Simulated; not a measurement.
## Bands of Mg

```xyz
1
Lattice="-1.7728 1.7728 1.7728 1.7728 -1.7728 1.7728 1.7728 1.7728 -1.7728" Properties=species:S:1:pos:R:3 pbc="T T T"
Mg    0.0000    0.0000    0.0000
```

Structure from Materials Project entry mp-110 (possibly hypothetical), not relaxed further.

Level of theory: DFT, r2SCAN, all-electron LAPW, scalar-relativistic.

Settings: a Γ-centred 14×14×14 k mesh, Fermi–Dirac smearing of 0.08 eV, basis error target 1 meV/atom, no spin polarisation.

Points in fractions of the reciprocal vectors of this cell: Γ (0, 0, 0), H (0.5, -0.5, 0.5), N (0, 0, 0.5), P (0.25, 0.25, 0.25). The path joins them by straight lines in the order Γ–H–N–Γ–P–H–P–N; legs that retrace an earlier one aren't tabulated. Energies are in eV from the Fermi level.

Question: Is there a gap?

Answer: none: bands cross the Fermi level, a metal.

Question: List the levels between -14 and 3.5 eV at the symmetry points.

Answer: 
Γ: -7.61
H: none in this range
N: -1.80, -0.93
P: 1.13 (×3)

Run time: the run behind this needed 3.6 s of wall time on one thread (processor not recorded). The program was a development build.
